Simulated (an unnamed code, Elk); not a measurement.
# P: Kohn–Sham core eigenvalues

```
P
1.0
     4.27290    0.00000    0.00000
     0.00000    4.27290    0.00000
     0.00000    0.00000    4.37800
P
1
Cartesian
  0.0000 0.0000 0.0000
```

The cell comes from COD entry 1534547, which wasn't checked; take it as a given geometry.

Computed with Elk 11.2.3 with local patches, DFT, PBE, all-electron APW+lo, Dirac cores, scalar-relativistic bands.

The runs use a Γ-centred 7×7×7 k mesh, Fermi–Dirac smearing of 0.0816 eV, R·Kmax = 8 on the mean sphere radius, lmax = 10, no spin polarisation; Elk's stock basis has no local orbital for empty d or f shells, so empty levels can lie too high; the unnamed code's LAPW agrees with Elk's plain run of this crystal in finding no gap (where the two part, Elk's levels and gaps are left out).

Levels are Kohn–Sham eigenvalues in eV below the Fermi level. Cores are solved by the Dirac equation on point nuclei, without Breit or QED terms; the bands are scalar-relativistic. These are initial-state values: measured binding energies are usually larger (except deep s levels of the heaviest atoms), while splittings and shifts carry over better.

P (sphere radius 2.20 bohr, 12.86 e inside): 1s 2079.1, 2s 168.91, 2p1/2 120.03, 2p3/2 119.11

What are the spin–orbit splittings of the core shells of P?

2p 0.9 eV.

Shifts from these values (positive: deeper below the Fermi level) under changes of the run:

```csv
change,P 1s (eV),P 2p3/2 (eV)
functional LDA,-8.13,-0.01
volume scaled by 1.05,-0.02,-0.02
functional AM05,?,?
volume scaled by 0.95,+0.02,+0.02
```

Give the missing entry: row "functional AM05", column "P 2p3/2 (eV)".

-0.15.

Give the missing entry: row "functional AM05", column "P 1s (eV)".

-7.35.

Wall-clock: unnamed code, 4.7 s, on one thread (processor not recorded). Time covers all that its run computed. The unnamed code was a development build.
